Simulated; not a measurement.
Two runs on Sb

Structure: COD 9009654, as refined from experiment and not relaxed. The listed cell was then made from it by scaling, straining or moving an atom.

First run: DFT, PBEsol, PAW with the program's default frozen-core files, scalar-relativistic.

Command: `dft run input.yaml --threads 1 --pin off --max-ram 2048MiB --backend cpu --events-out ev --progress --plain --runs-dir out` The run took 2.6 s on 1 thread of AMD EPYC 9R45 96-Core Processor (Zen 5), on a shared host, peak memory 0.47 GiB.

```yaml
crystal:
  lattice:
    - [2.1789009502, 1.2579890502, 3.7932688079]
    - [-2.1789009502, 1.2579890502, 3.7932688079]
    - [0.0, -2.5159781002, 3.7932688079]
  atoms:
    - { symbol: Sb, position: [0.23364, 0.23364, 0.23364] }
    - { symbol: Sb, position: [0.76636, 0.76636, 0.76636] }
kpoints:
  mp_grid: { grid: [9, 9, 9] }
scf:
  occupations: { method: fermi_dirac, width: 0.05 }
hamiltonian:
  xc: pbesol
  pseudopotentials: { kind: paw }
output:
  forces: true
  stress: true
  eigenvalues: true
  efg: { contact_densities: true }
  write_density: true
  write_potential: true
  elf: true
  volumetric_format: npy
```

Result: converged; pressure -1.73 GPa; largest force 0.048 eV/Å; gap on the k mesh 0.14 eV (the mesh can miss the band edges); 6 SCF iterations.

No spin–orbit coupling, which matters for the heavy atoms here.

The input is then changed:

```diff
@@ -11,4 +11,5 @@
 scf:
   occupations: { method: fermi_dirac, width: 0.05 }
+  algorithm: direct_min
 hamiltonian:
   xc: pbesol
@@ -19,7 +20,5 @@
   eigenvalues: true
   efg: { contact_densities: true }
-  write_density: true
-  write_potential: true
-  elf: true
-  volumetric_format: npy
+basis:
+  ecutwfc: "250 eV"
```

Question: Predict the outcome of the changed run.

Answer: It converged; energy at zero smearing +1121.4 meV/atom from the first run; pressure -1.90 GPa; largest force 0.121 eV/Å; gap on the k mesh 0.15 eV (the mesh can miss the band edges); 6 SCF iterations.
